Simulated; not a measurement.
Relaxed sheet of MoSe2:

```yaml
crystal:
  lattice:
    - [3.28221, 0.00000, 0.00000]
    - [-1.64111, 2.84248, 0.00000]
    - [0.00000, 0.00000, 32.68319]
  periodic: [true, true, false]
  atoms:
    - { symbol: Se, position: [0.33333, 0.66667, 0.44874] }
    - { symbol: Mo, position: [0.00000, 0.00000, 0.49999] }
    - { symbol: Se, position: [0.33333, 0.66667, 0.55124] }
```

Method: DFT PBE+D3(BJ), scalar-relativistic, plane waves, PAW. Cutoff 420 eV; k points 12×12×1 on the computed 3-atom cell (Γ-centred); Gaussian smearing, width 0.02 eV; no spin polarisation. No periodic images along c.

Atoms relax at each strain; stress is positive in compression. Unstrained: gap 1.56 eV, thickness 3.350 Å.

Problem. Which strain in the plane gives ΔE (meV/cell) = 34.1, σxx (N/m) = 3.07, σyy (N/m) = 3.07?

Solution. Biaxial strain of -2 %. Stress that grows in proportion gives ΔE = ½σεA, with A = 9.33 Å² unstrained and both stresses added, so ε is about -1.9 %; positive stress means squeezing. The gap is then 1.48 eV.

Gaps are read on the k points sampled, so a band crossing between them can be missed.

The reference crystal is a form of MoSe2, which isn't its usual structure.

Wall times with 3 atoms in the input, where recorded: PBE+D3(BJ) relaxation (5 runs), 11 to 17 s each on 2 threads; PBE+D3(BJ) cell relaxation (2 runs), 6.3 to 42 s each on 1 to 4 threads. They ran on AMD EPYC 9R45 (Zen 5) or Arm Neoverse V2. Each time covers all that its run computed. The hosts were shared, and the program was a development build.
